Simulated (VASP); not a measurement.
# MgTe (P6_3mc) in VASP: further runs

One crystal, MgTe, is run at these levels: LDA, BLYP+D4; tasks: single point, relaxation of cell and atoms.

All numbers are computed with VASP 6.6.1; they aren't measurements. Logs are shortened: lines on timing, memory, paths and dates and some standing lists are left out, and cuts for length are marked.

## (1) The structure

The structure is hexagonal, space group P6_3mc (No. 186). Conventional cell: a = 4.520 Å, b = 4.520 Å, c = 7.330 Å, α = 90.00°, β = 90.00°, γ = 120.00°. Around Te (site symmetry 3m) lie 4 Mg at 2.74 to 2.82 Å. Mg (site symmetry 3m) is surrounded by 4 Te at 2.74 to 2.82 Å.

## (2) Single point, LDA

Contents of run.py:

```python
from ase.calculators.vasp import Vasp
from ase.dft.bandgap import bandgap
from ase.spacegroup import crystal

atoms = crystal(
    ['Te', 'Mg'],
    basis=[[0.6666666667, 0.3333333333, 0.885], [0.6666666667, 0.3333333333, 0.5]],
    spacegroup=186,
    setting=1,
    cellpar=[4.52, 4.52, 7.33, 90.0, 90.0, 120.0],
    primitive_cell=True,
)
calc = Vasp(
    directory='calc',
    xc='lda',
    pp='LDA',
    setups={'base': 'minimal', 'Te': '_GW', 'Mg': '_GW'},
    prec='Accurate',
    encut=550,
    ediff=1e-06,
    ismear=0,
    sigma=0.05,
    lreal=False,
    lasph=True,
    nelm=80,
    algo='Normal',
    isif=2,
    lwave=False,
    lcharg=True,
    lelf=True,
    lvhar=True,
    kpts=[7, 7, 4],
    gamma=True,
)
atoms.calc = calc

print('energy (eV):', atoms.get_potential_energy())
print('free energy (eV):', atoms.get_potential_energy(force_consistent=True))
print('forces (eV/A):')
print(atoms.get_forces())
print('stress (eV/A^3, Voigt):', atoms.get_stress())
print('Fermi level (eV):', calc.get_fermi_level())
gap, top, bottom = bandgap(calc)
print('band gap (eV):', gap, 'from (spin, k, band)', top, 'to', bottom)
```

Potentials or basis: VASP PAW LDA potentials, release 64 (Te_GW, Mg_GW).

Command:

```sh
> python run.py
```

Standard output:

```text
energy (eV): -14.53598387
free energy (eV): -14.53598387
forces (eV/A):
[[ 0.         -0.         -0.22145253]
 [-0.          0.         -0.22145253]
 [ 0.          0.          0.22145253]
 [-0.          0.          0.22145253]]
stress (eV/A^3, Voigt): [-0.00203119 -0.00203119  0.00545202 -0.         -0.         -0.        ]
Fermi level (eV): 2.36783107
band gap (eV): 2.3409 from (spin, k, band) (0, np.int64(0), np.int64(7)) to (0, np.int64(0), np.int64(8))
```

OUTCAR:

```text
ENCUT = 550.000000
   EDIFF = 1.00e-06
   PREC = Accurate
   ISIF = 2
   ISMEAR = 0
   NELM = 80
   LASPH = .TRUE.
   LREAL = .FALSE.

 ion  position               nearest neighbor table
   1  0.667  0.333  0.885-   4 2.74   4 2.74   4 2.74   3 2.82
   2  0.333  0.667  0.385-   3 2.74   3 2.74   3 2.74   4 2.82
   3  0.667  0.333  0.500-   2 2.74   2 2.74   2 2.74   1 2.82
   4  0.333  0.667  0.000-   1 2.74   1 2.74   1 2.74   2 2.82

  LATTYP: Found a hexagonal cell.
 ALAT       =     4.5200000000
 C/A-ratio  =     1.6216814159

  Lattice vectors:

 A1 = (   4.5200000000,   0.0000000000,   0.0000000000)
 A2 = (  -2.2600000000,   3.9144348251,   0.0000000000)
 A3 = (   0.0000000000,   0.0000000000,   7.3300000000)

Analysis of symmetry for initial positions (statically):
=====================================================================
 Subroutine PRICEL returns:
 Original cell was already a primitive cell.

 Routine SETGRP: Setting up the symmetry group for a
 hexagonal supercell.

 Subroutine GETGRP returns: Found 12 space group operations
 (whereof  6 operations were pure point group operations)
 out of a pool of 24 trial point group operations.

The static configuration has the point symmetry C_3v.
 The point group associated with its full space group is C_6v.

Analysis of symmetry for dynamics (positions and initial velocities):
=====================================================================
 Subroutine PRICEL returns:
 Original cell was already a primitive cell.

 Routine SETGRP: Setting up the symmetry group for a
 hexagonal supercell.

 Subroutine GETGRP returns: Found 12 space group operations
[... 150 lines left out ...]
  ext. energy  EPLUGINS =         0.00000000
  ---------------------------------------------------
  free energy    TOTEN  =       -14.53598387 eV

  energy without entropy =      -14.53598387  energy(sigma->0) =      -14.53598387

 E-fermi :   2.3678     XC(G=0):  -8.2806

 val. band max:        2.1248624781   @ k =   0.0000   0.0000   0.0000
 cond. band min:       4.4658296417   @ k =   0.0000   0.0000   0.0000
 fundamental gap:      2.3409671636
 Fermi energy:         2.3678310708

 k-point     1 :       0.0000    0.0000    0.0000
  band No.  band energies     occupation
      1      -8.3870      2.00000
      2      -7.7340      2.00000
      3      -1.3287      2.00000
      4       1.4688      2.00000
      5       1.4688      2.00000
      6       1.9742      2.00000
      7       1.9742      2.00000
      8       2.1249      2.00000
      9       4.4658      0.00000
     10       4.8796      0.00000
     11       7.2507      0.00000
     12       7.2507      0.00000
[... 331 lines left out ...]
 k-point    24 :       0.2857    0.2857    0.5000
  band No.  band energies     occupation
      1      -7.5920      2.00000
      2      -7.5920      2.00000
      3      -1.0996      2.00000
      4      -1.0996      2.00000
      5       0.0716      2.00000
      6       0.0716      2.00000
      7       1.3911      2.00000
      8       1.3911      2.00000
      9       5.8499      0.00000
     10       5.8499      0.00000
     11       7.1874      0.00000
     12       7.1874      0.00000

------------------------ aborting loop because EDIFF is reached ----------------------------------------

  FORCE on cell =-STRESS in cart. coord.  units (eV):
  Direction    XX          YY          ZZ          XY          YZ          ZX
  --------------------------------------------------------------------------------------
  -------------------------------------------------------------------------------------
  Total        0.2634279      0.2634279     -0.7070801      0.0000000      0.0000000      0.0000000
  in kB        3.2543249      3.2543249     -8.7350970      0.0000000      0.0000000      0.0000000
  external PRESSURE =      -0.7421491 kB  Pullay stress =       0.0000000 kB

 VOLUME and BASIS-vectors are now :
 -----------------------------------------------------------------------------
  energy-cutoff  :      550.00
  volume of cell :      129.69
      direct lattice vectors                 reciprocal lattice vectors
     4.520000000  0.000000000  0.000000000     0.221238938  0.127732360  0.000000000
    -2.260000000  3.914434825  0.000000000     0.000000000  0.255464721  0.000000000
     0.000000000  0.000000000  7.330000000     0.000000000  0.000000000  0.136425648

 POSITION                                       TOTAL-FORCE (eV/Angst)
 -----------------------------------------------------------------------------------
      2.26000      1.30481      6.48705         0.000000     -0.000000     -0.221453
     -0.00000      2.60962      2.82205        -0.000000      0.000000     -0.221453
      2.26000      1.30481      3.66500         0.000000      0.000000      0.221453
     -0.00000      2.60962      0.00000        -0.000000      0.000000      0.221453
 -----------------------------------------------------------------------------------
    total drift:                               -0.000000     -0.000000      0.000326

  FREE ENERGIE OF THE ION-ELECTRON SYSTEM (eV)
  ---------------------------------------------------
  free  energy   TOTEN  =       -14.5359838714 eV

  energy  without entropy=      -14.5359838714  energy(sigma->0) =      -14.53598387
```

INCAR:

```text
ENCUT = 550.000000
SIGMA = 0.050000
EDIFF = 1.00e-06
ALGO = Normal
PREC = Accurate
ISIF = 2
ISMEAR = 0
NELM = 80
LASPH = .TRUE.
LCHARG = .TRUE.
LELF = .TRUE.
LVHAR = .TRUE.
LWAVE = .FALSE.
LREAL = .FALSE.
```

Wall time 22 s (1 thread of Intel Xeon Platinum 8488C (Sapphire Rapids), shared host); peak memory 0.23 GiB.

Results:

- Free energy: -14.5360 eV
- Pressure: -0.1 GPa
- Largest force: 0.221 eV/Å
- Band gap on the k mesh: 2.34 eV, direct

Forces in eV/Å, atoms in the order of the input:
```
Te   0.000  0.000 -0.221
Te   0.000  0.000 -0.221
Mg   0.000  0.000  0.221
Mg   0.000  0.000  0.221
```

Caveat: spin-orbit coupling is left out, which moves the levels of the heavy elements. A hybrid or GW would open this gap; LDA tends to underestimate it.

## (3) Relaxation of cell and atoms, BLYP+D4

Contents of run.py:

```python
from ase.calculators.vasp import Vasp
from ase.filters import FrechetCellFilter
from ase.io import read
from ase.optimize import LBFGS

atoms = read('MgTe.cif', primitive_cell=True, subtrans_included=False)
calc = Vasp(
    directory='calc',
    xc='blyp',
    pp='PBE',
    setups='recommended',
    prec='Accurate',
    encut=600,
    ediff=1e-07,
    ismear=0,
    sigma=0.01,
    lreal=False,
    lasph=True,
    nelm=60,
    algo='Normal',
    isif=2,
    lwave=False,
    lcharg=False,
    ivdw=13,
    vdw_s6=1.0,
    vdw_s8=2.34076671,
    vdw_a1=0.44488865,
    vdw_a2=4.0933009,
    isym=0,
    kpts=[7, 7, 4],
    gamma=True,
)
atoms.calc = calc
opt = LBFGS(FrechetCellFilter(atoms), trajectory='relax.traj')
converged = opt.run(fmax=0.01, steps=40)
print('converged:', converged)

print('energy (eV):', atoms.get_potential_energy())
print('free energy (eV):', atoms.get_potential_energy(force_consistent=True))
print('forces (eV/A):')
print(atoms.get_forces())
print('stress (eV/A^3, Voigt):', atoms.get_stress())
print('Fermi level (eV):', calc.get_fermi_level())
print('cell (A, degrees):', atoms.cell.cellpar())
print('volume (A^3):', atoms.get_volume())
print('scaled positions:')
print(atoms.get_scaled_positions())
```

Contents of MgTe.cif:

```cif
data_MgTe
_cell_length_a 4.52000000
_cell_length_b 4.52000000
_cell_length_c 7.33000000
_cell_angle_alpha 90.00000000
_cell_angle_beta 90.00000000
_cell_angle_gamma 120.00000000
_space_group_name_H-M_alt 'P6_3mc'
_space_group_name_Hall 'P 6c -2c'
_space_group_IT_number 186
loop_
_space_group_symop_operation_xyz
'x,y,z'
'x-y,x,z+1/2'
'-y,x-y,z'
'-x,-y,z+1/2'
'-x+y,-x,z'
'y,-x+y,z+1/2'
'y,x,z+1/2'
'x,x-y,z'
'x-y,-y,z+1/2'
'-y,-x,z'
'-x,-x+y,z+1/2'
'-x+y,y,z'
loop_
_atom_site_label
_atom_site_type_symbol
_atom_site_symmetry_multiplicity
_atom_site_Wyckoff_symbol
_atom_site_fract_x
_atom_site_fract_y
_atom_site_fract_z
_atom_site_occupancy
Te1 Te 2 b 0.6666666667 0.3333333333 0.8850000000 1
Mg1 Mg 2 b 0.6666666667 0.3333333333 0.5000000000 1
```

Potentials or basis: VASP PAW PBE potentials, release 64 (Te, Mg).

Command:

```sh
> python run.py
```

Wall time 20 min (1 thread of Intel Xeon Platinum 8488C (Sapphire Rapids), shared host); peak memory 0.41 GiB.

The run converged. Its results:

```yaml
Free_energy: -12.8750 eV
Relaxed_volume: 33.10 Å³/atom
Relaxed_cell: a = 4.540 Å, b = 4.540 Å, c = 7.418 Å, α = 90.00°, β = 90.00°, γ = 120.00°
Space_group_after_relaxing_to_0.05_Å: P6_3mc (No. 186)
Energy_gained_by_relaxing: 5.6 meV/atom
Ionic_steps: 12
Pressure_after_relaxing: 0.0 GPa
Band_gap_on_the_k_mesh: 2.66 eV, direct
Dispersion_energy_per_atom: -0.492 eV
```

The path:
| step | energy change (eV) | largest force (eV/Å) | pressure (GPa) | volume (Å³) |
| --- | --- | --- | --- | --- |
| 1 | 0.0000 | 0.2459 | 0.85 | 129.69 |
| 2 | -0.0050 | 0.2130 | 0.76 | 129.93 |
| 3 | -0.0198 | 0.0160 | 0.24 | 131.57 |
| 4 | -0.0201 | 0.0079 | 0.23 | 131.62 |
| 5 | -0.0214 | 0.0264 | 0.02 | 132.34 |
| 6 | -0.0216 | 0.0232 | -0.06 | 132.64 |
| 7 | -0.0217 | 0.0162 | -0.10 | 132.78 |
| 8 | -0.0218 | 0.0079 | -0.13 | 132.86 |
| 9 | -0.0221 | 0.0042 | -0.13 | 132.89 |
| 10 | -0.0223 | 0.0114 | -0.10 | 132.76 |
| 11 | -0.0224 | 0.0079 | -0.04 | 132.53 |
| 12 | -0.0224 | 0.0019 | 0.00 | 132.42 |

Final structure:
```cif
data_structure
_symmetry_space_group_name_H-M 'P 1'
_symmetry_Int_Tables_number 1
_cell_length_a 4.5400
_cell_length_b 4.5400
_cell_length_c 7.4183
_cell_angle_alpha 90.000
_cell_angle_beta 90.000
_cell_angle_gamma 120.000
_cell_volume 132.42
loop_
_atom_site_label
_atom_site_type_symbol
_atom_site_fract_x
_atom_site_fract_y
_atom_site_fract_z
_atom_site_occupancy
Te1 Te 0.66667 0.33333 0.88015 1
Te2 Te 0.33333 0.66667 0.38015 1
Mg1 Mg 0.66667 0.33333 0.50485 1
Mg2 Mg 0.33333 0.66667 0.00485 1
```

Levels at points of the mesh, in eV from the valence-band top:
| k point | band 4 | band 5 | band 6 | band 7 | band 8 | band 9 | band 10 | band 11 | band 12 |
| --- | --- | --- | --- | --- | --- | --- | --- | --- | --- |
| (0.00, 0.00, 0.00) | -0.48 | -0.48 | -0.02 | 0.00 | 0.00 | 2.66 | 3.13 | 5.39 | 5.39 |
| (0.00, 0.00, 0.50) | -2.01 | -0.25 | -0.25 | -0.25 | -0.25 | 3.61 | 3.61 | 5.65 | 5.65 |

Caveat: the PAW data sets were made with another functional, which shifts forces and pressure a little; spin-orbit coupling is left out, which moves the levels of the heavy elements. BLYP gaps usually lie below the measured ones, often by a third to a half.

## (4) For comparison

An earlier run on the cell as given: functional PBE; potentials or basis VASP PAW PBE potentials, release 64 (Te, Mg); cutoff 520 eV; k mesh 7 × 7 × 4; occupations fermi-dirac, width 0.05 eV; no spin polarisation.

* Pressure: 2.4 GPa
* Largest force: 0.235 eV/Å
* Band gap on the k mesh: 2.55 eV, direct

## (5) Summary

```csv
task,level,potentials or basis,cell,cutoff (eV),smearing,optimiser,other keys,gap on the mesh (eV),pressure (GPa),largest force (eV/Å)
single point,LDA,"VASP PAW LDA potentials, release 64 (Te_GW, Mg_GW)",as given,550,gaussian 0.05 eV,-,-,2.34,-0.1,0.22
relaxation of cell and atoms,BLYP+D4,"VASP PAW PBE potentials, release 64 (Te, Mg)",relaxed,600,gaussian 0.01 eV,LBFGS,ISYM = 0,2.66,0.0,-
single point,PBE,"VASP PAW PBE potentials, release 64 (Te, Mg)",as given,520,fermi-dirac 0.05 eV,-,-,2.55,2.4,0.24
```

Alike in all rows: no spin polarisation; k mesh 7 × 7 × 4.

Caveats: spin-orbit coupling is left out, which moves the levels of the heavy elements; the PAW data sets were made with another functional, which shifts forces and pressure a little (some runs).

Total energies depend on the potentials used, so only differences within one code and one set of settings carry meaning.
